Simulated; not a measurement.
Density of states of NiCl$_{2}$ (R-3m, a = 3.453 Å, b = 3.453 Å, c = 17.185 Å, α = 90.00°, β = 90.00°, γ = 120.00°), in states per eV and primitive cell, averaged over bins of 0.3 eV. The calculation used an electronic-structure code, DFT PBE+D3(BJ), scalar-relativistic, plane waves, PAW.

Cutoff 420 eV; k points 9×9×9 on the computed 3-atom cell (Γ-centred); Gaussian smearing, width 0.02 eV; collinear spin from starting moments 1.62 0.23 0.23 μB.

The cell is relaxed at this level. The states (both spins) are summed by tetrahedra on a 14×14×14 mesh at the self-consistent density. Energies are bin centres; the table starts no lower than −8 eV and ends at 6 eV, or lower where the solved bands end.

The gap is 1.05 eV at this level, with the zero inside it.

```tsv
E − E_F (eV)	total	Ni 3d down	Cl 3p up	Cl 3p down	Ni 3d up	Ni 4s up	Ni 4s down
-6.30	0.24	0.00	0.18	0.00	0.02	0.04	0.00
-6.00	1.26	0.03	0.63	0.30	0.07	0.14	0.07
-5.70	2.18	0.06	0.89	0.73	0.11	0.16	0.16
-5.40	3.60	0.07	1.98	0.85	0.33	0.09	0.15
-5.10	3.80	0.13	1.20	1.84	0.38	0.04	0.09
-4.80	3.34	0.12	1.04	1.08	1.00	0.02	0.02
-4.50	3.38	0.09	1.45	0.54	1.22	0.01	0.01
-4.20	3.12	0.14	1.31	0.78	0.80	0.01	0.01
-3.90	2.76	0.26	0.84	1.31	0.28	0.01	0.01
-3.60	5.37	0.93	1.31	2.75	0.28	0.01	0.01
-3.30	3.93	0.40	1.27	1.87	0.31	0.01	0.01
-3.00	2.79	0.30	0.68	1.53	0.23	0.00	0.01
-2.70	2.17	0.19	0.67	1.09	0.19	0.00	0.00
-2.40	2.86	0.11	0.36	0.94	1.40	0.02	0.00
-2.10	4.53	0.04	0.49	0.45	3.49	0.02	0.00
-1.80	4.46	0.00	0.93	0.11	3.38	0.02	0.00
-1.50	1.86	1.45	0.09	0.11	0.17	0.00	0.02
-1.20	7.39	4.89	1.03	0.41	0.97	0.00	0.02
-0.90	6.75	2.58	2.14	0.42	1.55	0.00	0.01
-0.60	0.86	0.00	0.52	0.00	0.33	0.00	0.00
-0.30	0.00	0.00	0.00	0.00	0.00	0.00	0.00
0.00	0.00	0.00	0.00	0.00	0.00	0.00	0.00
0.30	0.00	0.00	0.00	0.00	0.00	0.00	0.00
0.60	1.82	1.32	0.00	0.45	0.00	0.00	0.00
0.90	4.74	3.24	0.00	1.41	0.00	0.00	0.00
1.20	0.10	0.07	0.00	0.03	0.00	0.00	0.00
1.50	0.00	0.00	0.00	0.00	0.00	0.00	0.00
1.80	0.00	0.00	0.00	0.00	0.00	0.00	0.00
2.10	0.00	0.00	0.00	0.00	0.00	0.00	0.00
2.40	0.00	0.00	0.00	0.00	0.00	0.00	0.00
2.70	0.00	0.00	0.00	0.00	0.00	0.00	0.00
3.00	0.00	0.00	0.00	0.00	0.00	0.00	0.00
3.30	0.00	0.00	0.00	0.00	0.00	0.00	0.00
3.60	0.00	0.00	0.00	0.00	0.00	0.00	0.00
3.90	0.00	0.00	0.00	0.00	0.00	0.00	0.00
4.20	0.00	0.00	0.00	0.00	0.00	0.00	0.00
4.50	0.13	0.00	0.02	0.00	0.00	0.07	0.01
4.80	0.41	0.00	0.05	0.02	0.00	0.15	0.07
5.10	0.76	0.00	0.08	0.05	0.00	0.25	0.14
5.40	1.25	0.00	0.14	0.08	0.00	0.42	0.24
5.70	2.24	0.00	0.28	0.14	0.00	0.80	0.40
```

The columns after the total are the main Löwdin projections on the occupied valence shells of the potentials; 2 others are left out. The rest of the total lies in those, in shells that are empty in the free atom, which aren't projected, and between the atoms.

The cell holds one magnetic atom, so it can only be ferromagnetic; an antiferromagnetic order may lie lower.

Only this magnetic start was tried.

Cost: 1 run of about 0.92 core-minutes, on Arm Neoverse V1 (shared hosts).